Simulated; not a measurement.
## NiH: one input, then a changed one

Structure from Materials Project entry mp-24719 (possibly hypothetical), not relaxed further.

First run: DFT, LDA, PAW with the program's default frozen-core files, scalar-relativistic.

Command: `dft run input.yaml --threads 1 --pin off --max-ram 2048MiB --backend cpu --events-out ev --progress --plain --runs-dir out` The run took 4 s on 1 thread of Arm Neoverse V1, on a shared host, peak memory 0.41 GiB.

```yaml
crystal:
  lattice:
    - [0.0, 1.8386712457, 1.8386712457]
    - [1.8386712457, 0.0, 1.8386712457]
    - [1.8386712457, 1.8386712457, 0.0]
  atoms:
    - { symbol: Ni, position: [0.0, 0.0, 0.0] }
    - { symbol: H, position: [0.5, 0.5, 0.5] }
kpoints:
  mp_grid: { grid: [21, 21, 21] }
scf:
  occupations: { method: fermi_dirac, width: 0.05 }
hamiltonian:
  xc: lda
  pseudopotentials: { kind: paw }
output:
  forces: true
  stress: true
  eigenvalues: true
  efg: { contact_densities: true }
```

Result: converged; pressure -7.73 GPa; 6 SCF iterations.

Spin polarisation is left out, and whether a magnetic state lies lower isn't shown here.

The input is then changed:

```diff
@@ -10,5 +10,6 @@
   mp_grid: { grid: [21, 21, 21] }
 scf:
-  occupations: { method: fermi_dirac, width: 0.05 }
+  occupations: { method: methfessel_paxton, width: 0.3 }
+  n_extra_bands: 8
 hamiltonian:
   xc: lda
```

Q: What does the second run give?

A: It converged; energy at zero smearing -0.2 meV/atom from the first run; pressure -7.98 GPa; 6 SCF iterations.
